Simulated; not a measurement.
AgCl: stiffness from a series of strains

```yaml
crystal:
  lattice:
    - [0.00000, 2.77315, 2.77315]
    - [2.77315, 0.00000, 2.77315]
    - [2.77315, 2.77315, 0.00000]
  atoms:
    - { symbol: Ag, position: [0.50000, 0.50000, 0.50000] }
    - { symbol: Cl, position: [0.00000, 0.00000, 0.00000] }
```

Atom numbers follow the list: Ag1, Cl2.

The geometry is COD entry 9011666, unchecked; take it as a test cell.

Computed with DFT, LDA, all-electron LAPW, scalar-relativistic.

Sampling and basis: a Γ-centred 8×8×8 k mesh, Fermi–Dirac smearing of 0.02 eV, basis error target 0.5 meV/atom, no spin polarisation.

The strain is applied along the Cartesian axes of the cell as listed (γ is the engineering shear, twice εxy = εyz = εzx). Fractional coordinates are held (clamped ions).

σ is the change of stress from the unstrained cell, whose pressure is -5.56 GPa (positive in compression); in σ tension is positive, so slopes are stress–strain coefficients at that pressure.

Only quantities that a quadratic follows smoothly over the whole series are listed; rougher ones are left out.

| γ | σxy (GPa) |
| --- | --- |
| -0.0300 | -0.25 |
| -0.0200 | -0.16 |
| -0.0100 | -0.08 |
| 0.0000 | 0.00 |
| 0.0200 | 0.17 |
| 0.0300 | 0.26 |

Problem. Fit the series and read off the stiffness at zero strain.

Solution. Least-squares fits y = p0 + p1 x + p2 x² to the rows give σxy (GPa): p1 = 8.42, p2 = 3.5. So C44 (clamped ions) = 8 GPa.

Problem. One run, at γ = 0.0100, is withheld. Predict its row.

Solution. The fits give 0.09; the run gave 0.08.

Timing: 7 timed runs behind this (inputs of 2 atoms) needed 9.9 to 12 s of wall time each (median 11 s), on one thread of Arm Neoverse V1 or Intel Xeon Platinum 8488C (Sapphire Rapids). Launch command: `dft run input.yaml --threads 1 --pin off --max-ram 3072MiB --backend cpu --events-out ev --progress --plain --runs-dir out`. The hosts were shared, so the times are rough. The program was a development build.
